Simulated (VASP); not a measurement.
# NiO2 (C2/m) in VASP: notebook

The runs below take NiO2 through single point, with LDA+U.

Program: VASP 6.6.1. These are calculated values, not measurements. Logs are shortened: lines on timing, memory, paths and dates and some standing lists are left out, and cuts for length are marked.

## Step 1: Starting point

The structure is monoclinic, space group C2/m (No. 12). Conventional cell: a = 4.875 Å, b = 2.814 Å, c = 4.802 Å, α = 90.00°, β = 109.55°, γ = 90.00°. Ni (site symmetry 2/m) is surrounded by 6 O at 1.92 to 1.95 Å. Around O (site symmetry m) lie 3 Ni at 1.92 to 1.95 Å.

## Step 2: Single point, LDA+U, collinear spin, typed start

Contents of INCAR:

```
SYSTEM = NiO2
ALGO = Normal ; EDIFF = 1E-6
ENCUT = 520 ; GGA = CA
ISIF = 2 ; ISMEAR = 0
ISPIN = 2 ; LASPH = .TRUE.
LCHARG = .FALSE. ; LDAU = .TRUE.
LDAUJ = 0.9 0 ; LDAUL = 2 -1
LDAUPRINT = 1 ; LDAUTYPE = 1
LDAUU = 8 0 ; LMAXMIX = 4
LORBIT = 11 ; LREAL = .FALSE.
LWAVE = .FALSE. ; MAGMOM = 4 0 0
NBANDS = 22 ; NELM = 150
PREC = Accurate ; SIGMA = 0.05
```

Contents of KPOINTS:

```
k-points
0
G
  8 8 4
  0 0 0
```

Contents of POSCAR:

```
NiO2
1.0
    2.4376995600     -1.4070497400      0.0000000000
    2.4376995600      1.4070497400      0.0000000000
   -1.6073197100      0.0000000000      4.5253091800
Ni O
1 2
Direct
    0.0000000000      0.0000000000      0.0000000000
    0.7380000000      0.7380000000      0.2310000000
    0.2620000000      0.2620000000      0.7690000000
```

Potentials or basis: VASP PAW LDA potentials, release 64 (Ni, O).

Command:

```bash
> cat potpaw_LDA.64/Ni/POTCAR potpaw_LDA.64/O/POTCAR > POTCAR
> mpirun -np 1 vasp_std > vasp.out
```

OUTCAR:

```text
SYSTEM = NiO2
   EDIFF = 1E-6
   ENCUT = 520
   GGA = CA
   ISIF = 2
   ISMEAR = 0
   ISPIN = 2
   LASPH = .TRUE.
   LORBIT = 11
   LREAL = .FALSE.
   NELM = 150
   PREC = Accurate

 ion  position               nearest neighbor table
   1  0.000  0.000  0.000-   2 1.92   2 1.92   3 1.92   3 1.92   2 1.95   3 1.95
   2  0.738  0.738  0.231-   1 1.92   1 1.92   1 1.95
   3  0.262  0.262  0.769-   1 1.92   1 1.92   1 1.95

  LATTYP: Found a base centered monoclinic cell.
 ALAT       =     4.8753991200
 B/A-ratio  =     0.5772039193
 C/A-ratio  =     0.9850025755
 COS(beta)  =    -0.3346992427

  Lattice vectors:

 A1 = (   2.4376995600,  -1.4070497400,   0.0000000000)
 A2 = (   2.4376995600,   1.4070497400,   0.0000000000)
 A3 = (  -1.6073197100,   0.0000000000,   4.5253091800)

Analysis of symmetry for initial positions (statically):
=====================================================================
 Subroutine PRICEL returns:
 Original cell was already a primitive cell.

 Routine SETGRP: Setting up the symmetry group for a
 base centered monoclinic supercell.

 Subroutine GETGRP returns: Found  4 space group operations
 (whereof  4 operations were pure point group operations)
 out of a pool of  4 trial point group operations.

The static configuration has the point symmetry C_2h.

Analysis of symmetry for dynamics (positions and initial velocities):
=====================================================================
 Subroutine PRICEL returns:
 Original cell was already a primitive cell.

 Routine SETGRP: Setting up the symmetry group for a
 base centered monoclinic supercell.

 Subroutine GETGRP returns: Found  4 space group operations
 (whereof  4 operations were pure point group operations)
 out of a pool of  4 trial point group operations.

The dynamic configuration has the point symmetry C_2h.

Analysis of structural, dynamic, and magnetic symmetry:
=====================================================================
 Subroutine PRICEL returns:
 Original cell was already a primitive cell.

 Routine SETGRP: Setting up the symmetry group for a
 base centered monoclinic supercell.

 Subroutine GETGRP returns: Found  4 space group operations
 (whereof  4 operations were pure point group operations)
 out of a pool of  4 trial point group operations.

The overall configuration has the point symmetry C_2h.

 Subroutine INISYM returns: Found  4 space group operations
 (whereof  4 operations are pure point group operations),
 and found     1 'primitive' translations

----------------------------------------------------------------------------------------

                                     Primitive cell

  volume of cell :      31.0433

  direct lattice vectors                    reciprocal lattice vectors
     2.437699560 -1.407049740  0.000000000     0.205111412 -0.355353465  0.072852396
     2.437699560  1.407049740  0.000000000     0.205111412  0.355353465  0.072852396
    -1.607319710  0.000000000  4.525309180     0.000000000  0.000000000  0.220979376

  length of vectors
     2.814634633  2.814634633  4.802280690     0.416718428  0.416718428  0.220979376

  position of ions in fractional coordinates (direct lattice)
     0.000000000  0.000000000  0.000000000
     0.738000000  0.738000000  0.231000000
     0.262000000  0.262000000  0.769000000

  ion indices of the primitive-cell ions
   primitive index   ion index
                 1           1
                 2           2
                 3           3

----------------------------------------------------------------------------------------

[... 69 lines left out ...]
   EDIFF  = 0.1E-05   stopping-criterion for ELM
   LREAL  =      F    real-space projection
   EDIFFG = 0.1E-04   stopping-criterion for IOM
   NSW    =      0    number of steps for IOM
   IBRION =     -1    ionic relax: 0-MD 1-quasi-New 2-CG
   NFREE  =      0    steps in history (QN), initial steepest desc. (CG)
   ISIF   =      2    stress and relaxation
   ISYM   =      2    0-nonsym 1-usesym 2-fastsym
   POTIM  = 0.5000    time-step for ionic-motion
   TEBEG  =    0.0;   TEEND  =   0.0 temperature during run
   PSTRESS=    0.0 pullay stress
   NELECT =      22.0000    total number of electrons
   NUPDOWN=      -1.0000    fix difference up-down
   EMIN   =  10.00;   EMAX   =-10.00  energy-range for DOS
   EFERMI =   0.00;   METHOD = LEGACY
   ISMEAR =     0;   SIGMA  =   0.05  broadening in eV -4-tet -1-fermi 0-gaus
   EFERMI_NEDOS =   21; number of points for ismear=-14 and -15
   IALGO  =     38    algorithm
   IMIX   =      4    mixing-type and parameters
     AMIX     =   0.40;   BMIX     =  1.00
     AMIX_MAG =   1.60;   BMIX_MAG =  1.00
  volume/ion in A,a.u.               =      10.35        69.83
  Fermi-wavevector in a.u.,A,eV,Ry     =   1.459575  2.758197 28.985298  2.130359
  Thomas-Fermi vector in A             =   2.576126
   LORBIT       =     11    0 simple, 1 ext, 2 COOP (PROOUT), +10 PAW based schemes
 LDA+U is selected, type is set to LDAUTYPE =  1
   angular momentum for each species LDAUL =     2   -1
   U (eV)           for each species LDAUU =   8.0  0.0
   J (eV)           for each species LDAUJ =   0.9  0.0
   GGA     = CA    functional components
   LHFCALC =     F    Hartree Fock is set to
   AEXX    =    0.0000 exact exchange contribution
   IVDW    =     0    specifies the selected vdW correction
   LEPSILON=     F    determine dielectric tensor
   LRPA    =     F    only Hartree local field effects (RPA)
 spin polarized calculation
 Gauss-broadening in eV      SIGMA  =   0.05
  energy-cutoff  :      520.00
  volume of cell :       31.04
 maximum number of plane-waves:       848
 NGX is ok and might be reduce to    24
   NGX = 11   NGY = 11   NGZ = 17

 number of electron      21.9999992 magnetization       0.0002708

atom =   1  type =  1  l = 2

 onsite density matrix

spin component  1

  0.9266 -0.0881  0.0000  0.0000  0.0000
 -0.0881  0.8700  0.0000  0.0000  0.0000
  0.0000  0.0000  0.9854  0.0000  0.0004
  0.0000  0.0000  0.0000  0.8831  0.0819
  0.0000  0.0000  0.0004  0.0819  0.9295

spin component  2

  0.8042 -0.2807  0.0000  0.0000  0.0000
 -0.2807  0.5888  0.0000  0.0000  0.0000
  0.0000  0.0000  0.9960 -0.0051  0.0046
  0.0000  0.0000 -0.0051  0.5828  0.2974
  0.0000  0.0000  0.0046  0.2974  0.7844

 occupancies and eigenvectors

  o =  0.3695  v =  0.0000  0.0000  0.0000  0.0000  0.0000  0.0000  0.0000  0.0109  0.8127 -0.5826      0.0000  0.0000  0.0000  0.0000  0.0000  0.0000  0.0000  0.0000  0.0000  0.0000
  o =  0.3958  v =  0.0000  0.0000  0.0000  0.0000  0.0000 -0.5665 -0.8241  0.0000  0.0000  0.0000      0.0000  0.0000  0.0000  0.0000  0.0000  0.0000  0.0000  0.0000  0.0000  0.0000
  o =  0.8057  v = -0.5891 -0.8080  0.0000  0.0000  0.0000  0.0000  0.0000  0.0000  0.0000  0.0000      0.0000  0.0000  0.0000  0.0000  0.0000  0.0000  0.0000  0.0000  0.0000  0.0000
  o =  0.8212  v =  0.0000  0.0000 -0.0012 -0.7978  0.6029  0.0000  0.0000  0.0000  0.0000  0.0000      0.0000  0.0000  0.0000  0.0000  0.0000  0.0000  0.0000  0.0000  0.0000  0.0000
  o =  0.9854  v =  0.0000  0.0000 -0.9987  0.0315  0.0397  0.0000  0.0000  0.0000  0.0000  0.0000      0.0000  0.0000  0.0000  0.0000  0.0000  0.0000  0.0000  0.0000  0.0000  0.0000
  o =  0.9908  v = -0.8080  0.5891  0.0000  0.0000  0.0000  0.0000  0.0000  0.0000  0.0000  0.0000      0.0000  0.0000  0.0000  0.0000  0.0000  0.0000  0.0000  0.0000  0.0000  0.0000
  o =  0.9914  v =  0.0000  0.0000 -0.0507 -0.6021 -0.7968  0.0000  0.0000  0.0000  0.0000  0.0000      0.0000  0.0000  0.0000  0.0000  0.0000  0.0000  0.0000  0.0000  0.0000  0.0000
  o =  0.9957  v =  0.0000  0.0000  0.0000  0.0000  0.0000  0.0000  0.0000 -0.9255  0.2287  0.3017      0.0000  0.0000  0.0000  0.0000  0.0000  0.0000  0.0000  0.0000  0.0000  0.0000
  o =  0.9972  v =  0.0000  0.0000  0.0000  0.0000  0.0000 -0.8241  0.5665  0.0000  0.0000  0.0000      0.0000  0.0000  0.0000  0.0000  0.0000  0.0000  0.0000  0.0000  0.0000  0.0000
  o =  0.9980  v =  0.0000  0.0000  0.0000  0.0000  0.0000  0.0000  0.0000  0.3785  0.5360  0.7546      0.0000  0.0000  0.0000  0.0000  0.0000  0.0000  0.0000  0.0000  0.0000  0.0000

 number of electron      21.9999992 magnetization      -0.0002588

 Free energy of the ion-electron system (eV)
  ---------------------------------------------------
  ext. energy  EPLUGINS =         0.00000000
  ---------------------------------------------------
  free energy    TOTEN  =       -15.96246149 eV

  energy without entropy =      -15.96221990  energy(sigma->0) =      -15.96234069

 E-fermi :   2.2792     XC(G=0): -11.6321

 val. band max:        2.1922261079   @ k =  -0.1250  -0.1250   0.2500
 cond. band min:       2.3152014868   @ k =   0.1250   0.1250   0.0000
 fundamental gap:      0.1229753788
 Fermi energy:         2.2791966026

 spin component 1

 k-point     1 :       0.0000    0.0000    0.0000
  band No.  band energies     occupation
      1     -16.0519      1.00000
      2     -13.9672      1.00000
      3      -4.4365      1.00000
      4      -4.0972      1.00000
      5      -4.0448      1.00000
      6      -2.4944      1.00000
[... 1193 lines left out ...]
     21      25.1550      0.00000
     22      25.6881      0.00000

 [... further k-points ...]
[... 5 lines left out ...]
  --------------------------------------------------------------------------------------
  -------------------------------------------------------------------------------------
  Total       -4.3179490     -4.2826146     -5.1973819      0.0000000      0.0000000      0.3386270
  in kB     -222.8538842   -221.0302400   -268.2423417      0.0000000      0.0000000     17.4768947
  external PRESSURE =    -237.3754886 kB  Pullay stress =       0.0000000 kB

 VOLUME and BASIS-vectors are now :
 -----------------------------------------------------------------------------
  energy-cutoff  :      520.00
  volume of cell :       31.04
      direct lattice vectors                 reciprocal lattice vectors
     2.437699560 -1.407049740  0.000000000     0.205111412 -0.355353465  0.072852396
     2.437699560  1.407049740  0.000000000     0.205111412  0.355353465  0.072852396
    -1.607319710  0.000000000  4.525309180     0.000000000  0.000000000  0.220979376

 POSITION                                       TOTAL-FORCE (eV/Angst)
 -----------------------------------------------------------------------------------
      0.00000      0.00000      0.00000        -0.000000      0.000000      0.000000
      3.22675      0.00000      1.04535         0.158648      0.000000     -2.285220
      0.04133      0.00000      3.47996        -0.158648      0.000000      2.285220
 -----------------------------------------------------------------------------------
    total drift:                                0.000000      0.000000     -0.000000

  FREE ENERGIE OF THE ION-ELECTRON SYSTEM (eV)
  ---------------------------------------------------
  free  energy   TOTEN  =       -15.9624614890 eV

  energy  without entropy=      -15.9622198960  energy(sigma->0) =      -15.96234069

 total charge

# of ion       s       p       d       tot
------------------------------------------
    1        0.454   0.682   8.316   9.453
    2        1.584   3.235   0.000   4.820
    3        1.584   3.235   0.000   4.820
--------------------------------------------------
tot          3.623   7.152   8.316  19.092

 magnetization (x)

# of ion       s       p       d       tot
------------------------------------------
    1        0.013   0.016   0.839   0.868
    2        0.001  -0.370   0.000  -0.369
    3        0.001  -0.370   0.000  -0.369
--------------------------------------------------
tot          0.015  -0.724   0.839   0.130
```

Wall time 2.6 min (1 thread of AMD EPYC 7R13 (Zen 3), shared host); peak memory 0.17 GiB.

What came out:

| Item | Value |
| --- | --- |
| Free energy | -15.9625 eV |
| Pressure | -23.7 GPa |
| Largest force | 2.291 eV/Å |
| Band gap on the k mesh | none (metal or under the smearing width) |
| Net moment | 0.00 μB per cell |
| Site moments | Ni +0.87; O -0.37 μB |
| Valence electrons inside the program's atomic spheres | Ni 9.45; O 4.82 |

Forces in eV/Å, atoms in the order of the input:
```
Ni   0.000  0.000  0.000
O    0.159  0.000 -2.285
O   -0.159  0.000  2.285
```

Levels at points of the mesh, in eV from the Fermi level:
Spin up:
```tsv
k point	band 7	band 8	band 9	band 10	band 11	band 12	band 13	band 14	band 15	band 16
(0.00, 0.00, 0.00)	-4.75	-2.23	-0.40	-0.32	0.05	1.12	1.26	7.49	11.00	15.38
(0.50, 0.00, 0.00)	-4.10	-3.82	-2.58	-1.73	-1.63	0.47	0.96	12.35	12.86	14.89
(0.50, 0.50, 0.00)	-4.25	-4.12	-2.85	-1.88	-1.22	1.06	1.26	11.35	11.87	14.66
(0.00, 0.00, 0.50)	-4.75	-1.81	-1.36	-0.51	-0.41	1.18	1.35	9.30	10.25	15.56
(0.50, 0.00, 0.50)	-4.21	-4.08	-2.91	-1.86	-1.25	1.08	1.18	11.41	11.87	14.57
(0.50, 0.50, 0.50)	-4.13	-3.92	-2.52	-1.68	-1.50	0.35	1.06	12.40	12.78	14.58
```
Spin down:
```
           k point  band 7  band 8  band 9  band 10  band 11  band 12  band 13  band 14  band 15  band 16
(0.00, 0.00, 0.00)   -2.79   -2.39   -0.99    -0.93    -0.74     2.78     2.81     7.29    10.90    14.98
(0.50, 0.00, 0.00)   -3.07   -2.94   -2.36    -2.18    -2.09     2.43     2.76    12.16    12.79    14.66
(0.50, 0.50, 0.00)   -3.05   -2.94   -2.39    -1.87    -1.87     2.74     2.90    11.23    11.90    14.52
(0.00, 0.00, 0.50)   -2.74   -2.47   -1.69    -1.10    -1.02     2.81     2.86     9.03    10.00    15.43
(0.50, 0.00, 0.50)   -3.04   -2.85   -2.38    -1.98    -1.92     2.69     2.88    11.29    11.90    14.38
(0.50, 0.50, 0.50)   -3.14   -2.93   -2.20    -2.16    -2.11     2.48     2.77    12.20    12.71    14.37
```

Eigenvalues of the final occupation matrices:
```csv
site,spin,trace,eigenvalues
site 1 d,1,4.59,0.81 0.82 0.99 0.99 0.99
site 1 d,2,3.76,0.37 0.40 1.00 1.00 1.00
```

Caveat: the moment fell far below its start of 4 μB, so a state of higher moment may lie lower in energy; forces of over 1 eV/Å show positions far from the minimum, so gaps and moduli don't describe the material at rest. The state reached can hang on the start; a lower one may exist.

(Part 1 of 2 ends here.)
